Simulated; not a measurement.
# GeI2: properties at the relaxed cell

The task here is to estimate one member of a computed series from the others.

The COD entry's cell or inner coordinates are ideal or old and differ from later refinements, so a difference from it is no clean test against experiment.

Method: DFT PBE, scalar-relativistic, plane waves, PAW.

2 further runs of the same task are left out: 2 set aside as unsound or not needed.

### The starting structure

It takes space group P-3m1 (No. 164, trigonal). Conventional cell: a = 4.303 Å, b = 4.303 Å, c = 7.781 Å, α = 90.00°, β = 90.00°, γ = 120.00°. Around Ge (site symmetry -3m) lie 6 I at 3.03 Å. Around I (site symmetry 3m) lie 3 Ge at 3.03 Å.

As a file:

```
CELL_PARAMETERS angstrom
4.30287 0.00000 0.00000
-2.15143 3.72639 0.00000
0.00000 0.00000 7.78120
ATOMIC_POSITIONS crystal
Ge 0.00000 0.00000 0.00000
I 0.33333 0.66667 0.22395
I 0.66667 0.33333 0.77605
```

It is the result of an earlier relaxation at this level (volume 41.59 Å³/atom; gap on the mesh: 2.02 eV).

The first run:

input.yaml reads:

```yaml
crystal:
  lattice:
    - [4.2594021231, 0.0, 0.0]
    - [-2.1297010616, 3.6887504436, 0.0]
    - [0.0, 0.0, 7.7025968372]
  atoms:
    - { symbol: Ge, position: [0.0, 0.0, 0.0] }
    - { symbol: I, position: [0.3333333333, 0.6666666667, 0.2239533198] }
    - { symbol: I, position: [0.6666666667, 0.3333333333, 0.7760466802] }
basis:
  ecutwfc: 420
kpoints:
  mp_grid: { grid: [9, 9, 4] }
hamiltonian:
  xc: pbe
scf:
  occupations: { method: gaussian, width: 0.02 }
output:
  forces: true
  stress: true
  eigenvalues: true
relax:
  adjacent_minimum: "off"
  f_tol: 0.01
  max_steps: 30
  cell: { stress_tol: 0.1, fix: [volume] }
```

On the command line:

```bash
dft run input.yaml --threads 1 --pin off --max-ram 2560MiB --backend cpu --events-out ev --progress --plain --runs-dir out
```

Steps of the session up to this table: Volume × 0.97; The cell scaled to 1.03 of its volume; Volume × 0.94; Volume × 1.06; Volume × 0.91; The cell scaled to 1.10 of its volume; Volume × 0.88.

One of the session's tables, all rows but one given; the rest of the session is left out.

It belongs to the step «Equation of state». 

| volume (Å³/atom) | energy above the lowest point (meV/atom) | pressure (GPa) | gap on the mesh (eV) |
| --- | --- | --- | --- |
| 36.598 | 8.3 | 0.83 | 1.97 |
| 37.845 | 3.6 | 0.48 | 1.99 |
| 39.093 | ? | ? | ? |
| 40.341 | 0.2 | 0.13 | 2.02 |
| 41.588 | 0.0 | -0.01 | 2.02 |
| 42.836 | 0.2 | -0.09 | 2.03 |
| 44.084 | 0.6 | -0.10 | 2.04 |
| 45.747 | 1.2 | -0.06 | 2.05 |

Estimate the missing values for volume (Å³/atom) = 39.093.

Worked estimate for «energy above the lowest point (meV/atom)». A straight line through the neighbours (37.845, 3.6) and (40.341, 0.2) gives 3.6 + (0.2 − 3.6) × (39.093 − 37.845) / (40.341 − 37.845) = 1.9; a parabola fitted to 4 rows on both sides gives 1.1.

As computed: energy above the lowest point (meV/atom): 1.2; pressure (GPa): 0.26; gap on the mesh (eV): 2.01. In «energy above the lowest point (meV/atom)» the line misses by +0.7 and the parabola by -0.1.

To keep in mind: The absorption edge (2.4 eV along z) is to be set beside the least direct gap on the SCF mesh, 2.34 eV; the indirect gap of 2.02 eV gives no absorption without phonons. Layers here are held mostly by dispersion, which this level lacks, so their spacing and the stiffness across them are unreliable there.

Time and hardware: 9 of the runs behind this (inputs of 3 atoms) took 20 s to 3.3 min of wall time each (median 47 s), on one thread of Arm Neoverse V1. Of these: PBE cell relaxation, 20 s; PBE fixed-volume relaxation (7 runs), 40 to 65 s each. Each time covers all that its run computed. The hosts were shared, so the times are rough. The program was a development build.
